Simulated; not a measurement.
# Fixed-spin-moment curve of ZrIr (Pm-3m)

```
CELL_PARAMETERS angstrom
3.31800 0.00000 0.00000
0.00000 3.31800 0.00000
0.00000 0.00000 3.31800
ATOMIC_POSITIONS crystal
Zr 0.50000 0.50000 0.50000
Ir 0.00000 0.00000 0.00000
```

Geometry: a structure as deposited in COD; nothing is relaxed.

Functional, mesh and filling: PBE, 12×12×12 k mesh, Fermi–Dirac smearing of 0.05 eV. PAW means the program on its default frozen-core files; LAPW is all-electron LAPW. Site moments are integrated in spheres about the atoms, whose radii differ between the methods. Start moments of the first PAW run (μB): Zr1 1, Ir2 0.8.

Each run fixes M = N↑ − N↓ with two Fermi levels; the holding field B = (E_F↑ − E_F↓)/2μB is the slope of the free energy against M over μB. Energies count from each method's free run. The held moment starts spread evenly over Zr1, Ir2.

The free PAW run: The moments died out: the run ends unmagnetised.

```
M (μB/cell)  ΔF PAW (meV/cell)  ΔF LAPW (meV/cell)  B, PAW (T)  largest site moment, PAW (μB)  pressure, PAW (GPa)
       0.00                0.0                 0.0           –                           0.00                 -2.2
       0.20               +5.1                +5.1        +912                           0.12                 -2.1
       0.40                  ?                   –       +2095                           0.23                 -1.8
       0.70              +74.2               +73.7       +3921                           0.42                 -1.4
       1.00             +160.0              +159.0       +6125                           0.58                 -1.0
       1.50             +488.7              +487.1           ?                           0.75                  0.6
       2.00            +1000.7                   –      +19860                           0.92                  3.0
       2.80            +2021.5                   –      +24233                           1.27                  8.5
```

Fill in "B, PAW (T)" for the row "1.50".

+15059.

Fill in "ΔF PAW (meV/cell)" for the row "0.40".

+22.2.

The unpolarised density of states at the Fermi level, averaged over the smearing, is 2.17 states/eV per cell. What Stoner enhancement follows from the smallest held moment?

S = M/(μB·B·N) = 0.20/(0.0528 eV × 2.17/eV) ≈ 1.7, so I·N/2 ≈ 0.43; the Stoner criterion for ferromagnetism asks for 1. On this mesh S is a rough figure.

Fit ΔF = E₀ + a₂M² + a₄M⁴ to the PAW points up to M = 1.00 μB, leaving out M = 0.20. What does the fit give, and how well does it predict the point left out?

E₀ = -0.4 meV, a₂ = +142.78 meV/μB², a₄ = +17.718 meV/μB⁴, with a worst miss of 0.7 meV. At M = 0.20 it gives +5.3 meV against the computed +5.1. Since a₂ > 0 the fit has its minimum at M = 0.

Check μB·B = dF/dM between M = 1.50 and 2.00 μB with the PAW numbers.

ΔF/ΔM = +511.9 meV / 0.50 = +1023.9 meV per μB, which is +17689 T with μB = 0.05788 meV/T. The mean of the two holding fields is +17460 T. The slope equals the mean of B over the step, so the two agree where B(M) is nearly straight between its ends, and here they lie within a tenth of each other.

Separate runs put a uniform field on the spins (g = 2):

```csv
field (T),M PAW (μB/cell),M LAPW (μB/cell)
300,0.069,0.070
600,0.135,0.136
```

The runs typed with the search for lower states off end where their start leads. Spin–orbit coupling is left out although heavy atoms are present. None of this fixes the real material's magnetic order: only patterns that fit the cell were computed, at zero temperature, with a functional that can overstate moments.

Timing: 20 timed runs behind this (inputs of 2 atoms) took 3.4 s to 1.9 min of wall time each (median 11 s), on one thread of Arm Neoverse V1. Launch command: `dft run input.yaml --threads 1 --pin off --max-ram 3072MiB --backend cpu --events-out ev --progress --plain --runs-dir out`. The hosts were shared, and the program was a development build.
